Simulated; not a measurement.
LiVS2:

```xyz
4
Lattice="3.3803 0.0000 0.0000 -1.6902 2.9274 0.0000 0.0000 0.0000 6.1381" Properties=species:S:1:pos:R:3 pbc="T T T"
V     0.0000    0.0000    0.0000
S     1.6902    0.9758    4.6956
S     0.0000    1.9516    1.4425
Li    0.0000    0.0000    3.0690
```

```yaml
Program: an electronic-structure code
Task: single point
Functional: PBE
Potentials_or_basis: built-in PAW
Cutoff: "420 eV (not typed: the program's choice for these potentials)"
k_mesh: 9 × 9 × 5
Occupations: fermi-dirac, width 0.05 eV
Spin: collinear spin, ferromagnetic start
Starting_moments: "[2.0, 0.0, 0.0, 0.0] μB"
```

On this cell: pressure 1.7 GPa; largest force 0.213 eV/Å; net moment 1.80 μB per cell; site moments V +1.48; S -0.00; Li +0.01 μB; band gap on the k mesh none (metal or under the smearing width).

The same run follows on a disturbed copy (atoms moved at random, drawn with an rms of 0.05 Å):

```
V S Li
1.0
     3.38030    0.00000    0.00000
    -1.69015    2.92743    0.00000
     0.00000    0.00000    6.13810
V S Li
1 2 1
Direct
  0.98399 0.00080 0.99947
  0.65902 0.33607 0.76671
  0.33692 0.66123 0.23352
  0.99901 0.99723 0.49916
```

**Question.** What does the disturbed cell give?

**Answer.** The energy (extrapolated to zero smearing) moves by +3.2 meV/atom; pressure 2.2 GPa; largest force 0.410 eV/Å; net moment 1.80 μB per cell; site moments V +1.46; S -0.00; Li +0.01 μB; band gap on the k mesh none (metal or under the smearing width).

Forces in eV/Å, atoms in the order of the input:
```
V    0.409 -0.028  0.005
S   -0.045 -0.052  0.069
S   -0.365  0.076 -0.081
Li   0.002  0.004  0.007
```

Stress tensor (GPa, compression positive):
```
 3.11  0.44 -0.79
 0.44  3.53  0.29
-0.79  0.29 -0.06
```

Cost: of two timed runs behind this (PBE single point; inputs of 4 atoms), the shorter needed 8.1 s of wall time and the longer 46 s, on 2 threads of Intel Xeon at 2.7 GHz. Launch command: `dft run input.yaml --threads 2 --pin off --max-ram 5120MiB --backend cpu --events-out ev --progress --plain --runs-dir out`. The hosts were shared with other jobs. The program was a development build.
